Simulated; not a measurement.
# MnPd, space group P4/mmm: a comparison of magnetic orders

With the program through its Python package.

Run as a notebook:

**Cell 1**
```python
import dft as az
import numpy as np
```

**Cell 2**
```python
def count_gap(report):
    # lowest empty less highest filled band, counting bands; zero where they overlap
    return max(report.get("gap_by_band_count_ev") or 0.0, 0.0)
```

**Cell 3**
```python
CELL = [
    (2.877, 0.0, 0.0),
    (0.0, 2.877, 0.0),
    (0.0, 0.0, 7.17),
]
ATOMS = [
    ("Mn", (0.0, 0.0, 0.0)),
    ("Pd", (0.5, 0.5, 0.25)),
    ("Mn", (0.0, 0.0, 0.5)),
    ("Pd", (0.5, 0.5, 0.75)),
]


def build(moments):
    crystal = az.Crystal(lattice=az.Lattice.of(CELL))
    for (symbol, position), moment in zip(ATOMS, moments):
        crystal = crystal.atom(symbol, position, moment=moment or None)
    return crystal
```

**Cell 4**
```python
# starting moments in muB, one an atom
orders = {
    "FM": [4, 0, 4, 0],
    "AFM": [4, 0, -4, 0],
}
```

**Cell 5**
```python
rows = []
for label, moments in orders.items():
    calculation = (
        build(moments).calculation()
        .kpoints(mesh=(10, 10, 4))
        .basis(19 * az.Ha)
        .occupations("Fermi-Dirac", width=100 * az.meV)
        .functional(az.Functional.PBESOL)
        .spin("collinear")
        .band_table()
    )
    rep = calculation.run().report
    rows.append((label, rep["free_energy_ev"], rep["magnetization_mub"], rep["absolute_magnetization_mub"], max(abs(m) for m in rep["site_moments_mub"]), count_gap(rep)))
    print(label, "site moments:", [round(m, 2) for m in rep["site_moments_mub"]])
```
Output:
```text
FM site moments: [3.86, 0.36, 3.86, 0.36]
AFM site moments: [3.85, -0.0, -3.85, 0.0]
```

**Cell 6**
```python
# the same cell with no spin polarisation
plain = (
    build([0] * len(ATOMS)).calculation()
    .kpoints(mesh=(10, 10, 4))
    .basis(19 * az.Ha)
    .occupations("Fermi-Dirac", width=100 * az.meV)
    .functional(az.Functional.PBESOL)
    .band_table()
)
rep = plain.run().report
rows.append(("NM", rep["free_energy_ev"], 0.0, 0.0, 0.0, count_gap(rep)))
```

**Cell 7**
```python
lowest = min(row[1] for row in rows)
rows = [(row[0], 1000 * (row[1] - lowest) / 2, *row[2:]) for row in sorted(rows, key=lambda row: row[1])]
for row in rows:
    print("; ".join(f"{name} = {round(v, 4) if isinstance(v, float) else v}" for name, v in zip(["order", "meV/magnetic atom", "net muB", "absolute muB", "largest site muB", "gap by band count eV"], row)))
print("lowest of these starts:", rows[0][0])
```
Output:
```text
order = FM; meV/magnetic atom = 0.0; net muB = 8.6717; absolute muB = 8.8187; largest site muB = 3.8564; gap by band count eV = 0.0
order = AFM; meV/magnetic atom = 11.7103; net muB = 0.0; absolute muB = 8.2752; largest site muB = 3.846; gap by band count eV = 0.0
order = NM; meV/magnetic atom = 1191.0024; net muB = 0.0; absolute muB = 0.0; largest site muB = 0.0; gap by band count eV = 0.0
lowest of these starts: FM
```

In order of energy: ferromagnetic (+0.0 meV an atom, largest site moment 3.86 μB), antiferro- or ferrimagnetic (+5.9 meV an atom, largest site moment 3.85 μB) and non-magnetic (+595.5 meV an atom, largest site moment 0.00 μB). These are the states reached from the starts typed.

What to keep in mind:
- The magnetic order follows from the starting moments and needn't be the lowest.
- For a metal this k-point mesh is coarse: on a finer one energies can move by several to tens of meV an atom and pressures by half a GPa or more, differences at one mesh by less.
- A gap by band count of zero or less means overlapping bands, a metal.
- The structure is a deposited one; some such entries were measured under pressure or heat, so a shift against it needn't be the functional's error alone.
- Gaps and levels are Kohn-Sham values on a finite set of k-points, without spin-orbit coupling.
- Each row is the state reached from that start at the given structure, not necessarily the lowest of its order; other orders weren't tried.
- It ran for 63 s on 1 thread of Arm Neoverse V2, with other jobs on the host, peak memory 0.68 GiB.
